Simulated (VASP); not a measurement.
Set up this calculation in VASP 6.6.1, as the native input.

```yaml
Task: electric field gradients
Functional: PBE
Potentials_or_basis: VASP PAW PBE potentials, release 64 (Te, Pt)
Cutoff: 520 eV
k_mesh: 11 × 11 × 11
Occupations: fermi-dirac, width 0.08 eV
Spin: no spin polarisation
Dipole_correction: no
Further_INCAR_settings: ALGO = Fast; EDIFF = 1e-08; NBANDS = 24
```

The structure of TePt lies in POSCAR:

```
TePt
1.0
    1.9815661262      1.1440577364      6.6610305258
   -1.9815661262      1.1440577364      6.6610305258
    0.0000000000     -2.2881154728      6.6610305258
Te Pt
2 2
Direct
    0.5980000000      0.5980000000      0.5980000000
    0.4020000000      0.4020000000      0.4020000000
    0.8703333333      0.8703333333      0.8703333333
    0.1296666667      0.1296666667      0.1296666667
```

These files were run (other wordings do the same):

INCAR

```
SYSTEM = TePt
PREC = Accurate
ENCUT = 520
EDIFF = 1E-8
ISMEAR = -1
SIGMA = 0.08
LREAL = .FALSE.
LASPH = .TRUE.
NELM = 100
ALGO = Fast
ISIF = 2
LWAVE = .FALSE.
LCHARG = .FALSE.
GGA = PE
LEFG = .TRUE.
NBANDS = 24
```

KPOINTS

```
Automatic mesh
0
G
  11 11 11
  0 0 0
```

Potentials or basis: VASP PAW PBE potentials, release 64 (Te, Pt).

Run with:

```bash
$ cat potpaw_PBE.64/Te/POTCAR potpaw_PBE.64/Pt/POTCAR > POTCAR
$ mpirun -np 1 vasp_std > vasp.out
```

It gave:

- Pressure: 4.7 GPa
- Largest force: 0.342 eV/Å
- Band gap on the k mesh: none (metal or under the smearing width)

Run time: 25 min on 1 thread of Intel(R) Xeon(R) Platinum 8488C (Sapphire Rapids), on a shared host, peak memory 0.58 GiB.
